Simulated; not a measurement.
**¹⁷O NMR of the central transition in Al2O3**

Cell: a Materials Project structure (computed, not necessarily an observed phase), atoms as given.

Space group P2_1/c (No. 14); a = 3.1570, b = 12.0167, c = 5.2025 Å, β = 105.55°.

| site | Wyckoff | site symmetry | x | y | z |
| --- | --- | --- | --- | --- | --- |
| Al1 | 4e | 1 | 0.5802 | 0.8342 | 0.1581 |
| Al2 | 4e | 1 | 0.8189 | 0.5668 | 0.1781 |
| O9 | 4e | 1 | 0.0183 | 0.8738 | 0.0061 |
| O10 | 4e | 1 | 0.5964 | 0.6944 | 0.0057 |
| O11 | 4e | 1 | 0.6731 | 0.9921 | 0.3099 |

One atom of each set is listed.

The numbers come from a DFT calculation (PBE, plane waves and PAW, scalar-relativistic, 420 eV cutoff, Γ-centred 8×2×5 k-points, Fermi–Dirac smearing 0.02 eV).

¹⁷O has I = 5/2 and Q = -25.58 mb (Pyykkö 2018); at 14.1 T its Larmor frequency is ν₀ = 81.4 MHz. Only the quadrupole interaction is simulated: positions count from each site's isotropic chemical shift, and J coupling is left out, as are shift anisotropy and dipolar coupling, which fast spinning averages.

Question: What does the ¹⁷O spectrum (fast magic-angle spinning) show for each site?

Answer: 

| site | first shell | C_Q (MHz) | η | P_Q (MHz) | δ_QIS (ppm) | breadth (kHz) |
| --- | --- | --- | --- | --- | --- | --- |
| O9 | 3 Al at 1.80–1.83 Å; also 1 Al at 2.81 Å | 4.54 | 0.19 | 4.57 | -18.9 | 3.47 |
| O10 | 3 Al at 1.82–1.86 Å | 2.87 | 0.32 | 2.92 | -7.73 | 1.45 |
| O11 | 4 Al at 1.81–2.05 Å; also 1 Al at 3.14 Å | 2.05 | 0.15 | 2.06 | -3.83 | 0.696 |

δ_QIS = −(ν_Q²/30ν₀²)[I(I+1) − 3/4](1 + η²/3) × 10⁶ ppm with ν_Q = 3|C_Q|/[2I(2I−1)]; it falls as 1/B₀² in ppm, and the breadth as 1/B₀ in kHz.

At O9 V_zz stands upright on the plane through its three neighbours (within 7°).

At this cell the PBE pressure is 7 GPa, so with PBE the cell would grow if it were relaxed. The entry's cell may itself be off.

A run of the calculation behind this (20 atoms in its input) needed 44 s (wall time) on one thread of Arm Neoverse V2. The command was `dft run input.yaml --threads 1 --pin off --max-ram 2560MiB --backend cpu --events-out ev --progress --plain --runs-dir out`. The host was shared, so the time is rough. The program was a development build.
